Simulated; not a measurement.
**LiBr: the effect of functional**

Crystal: LiBr.

```
Br Li
1.0
     0.00000    2.69450    2.69450
     2.69450    0.00000    2.69450
     2.69450    2.69450    0.00000
Br Li
1 1
Direct
  0.50000 0.50000 0.50000
  0.00000 0.00000 0.00000
```

The cell isn't the ideal one: volume scaled by 0.94.

Alike in all runs:

```yaml
Program: an electronic-structure code
Task: single point
Potentials_or_basis: built-in PAW
k_mesh: 8 × 8 × 8
Occupations: fermi-dirac, width 0.05 eV
Spin: no spin polarisation
```

Problem. One run gave: gap on the mesh 4.93 eV; pressure -1.3 GPa. Which functional did it use?
A. LDA
B. r2SCAN
C. PBEsol

Solution. A.

| functional | cutoff | gap on the mesh (eV) | pressure (GPa) |
| --- | --- | --- | --- |
| LDA | 420 eV (not typed: the program's choice for these potentials) | 4.93 | -1.3 |
| PBEsol | 420 eV (not typed: the program's choice for these potentials) | 5.04 | 0.4 |
| r2SCAN | 500 eV (not typed: the program's choice for these potentials) | 6.13 | 1.6 |

Caveats: the PAW data sets come from PBE, with cores solved anew for the run's functional, which leaves a small shift of forces and pressure.

A k mesh can miss the band edges.

Wall-clock times with 2 atoms in the input: LDA single point, 0.43 s; PBEsol single point, 0.5 s; r2SCAN single point, 1 s. They ran on 2 threads of Arm Neoverse V2. Each time covers all that its run computed. The hosts were shared with other jobs. The program was a development build.
